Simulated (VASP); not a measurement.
Crystal: ScGa3.

```
Ga Sc
1.0
     4.09500    0.00000    0.00000
     0.00000    4.09500    0.00000
     0.00000    0.00000    4.09500
Ga Sc
3 1
Direct
  0.50000 0.50000 0.00000
  0.50000 0.00000 0.50000
  0.00000 0.50000 0.50000
  0.00000 0.00000 0.00000
```

- Program: VASP 6.6.1
- Task: relaxation of cell and atoms
- Functional: revPBE
- Dispersion: D4
- Potentials or basis: VASP PAW PBE potentials, release 64 (Ga_d, Sc_sv)
- Cutoff: 600 eV
- k mesh: 7 × 7 × 7
- Occupations: fermi-dirac, width 0.05 eV
- Spin: no spin polarisation

At the start: pressure -3.4 GPa; volume 17.17 Å³/atom.

Problem. Where does the relaxation end?

Solution. Over 3 steps the energy falls by 8.9 meV/atom and the volume is 16.38 Å³/atom (-4.6 %); space group Pm-3m (No. 221, to 0.05 Å).

The path:
| step | energy change (eV) | largest force (eV/Å) | pressure (GPa) | volume (Å³) |
| --- | --- | --- | --- | --- |
| 1 | 0.0000 | 0.0000 | -3.37 | 68.67 |
| 2 | -0.0349 | 0.0000 | 0.50 | 65.15 |
| 3 | -0.0354 | 0.0000 | -0.03 | 65.51 |

Final structure:
```
Ga Sc
1.0
     4.03131    0.00000    0.00000
     0.00000    4.03131    0.00000
     0.00000    0.00000    4.03131
Ga Sc
3 1
Direct
  0.50000 0.50000 0.00000
  0.50000 0.00000 0.50000
  0.00000 0.50000 0.50000
  0.00000 0.00000 0.00000
```

Caveat: the PAW data sets were made with another functional, which shifts forces and pressure a little; pairwise dispersion overbinds metals, which lowers pressure and volume.

The revPBE+D4 cell relaxation behind this (4 atoms in its input) took 71 s of wall time on one MPI rank of AMD EPYC 9R45 (Zen 5). Launch command: `mpirun -np 1 vasp_std > vasp.out`. The host was shared with other jobs, which can slow a run.
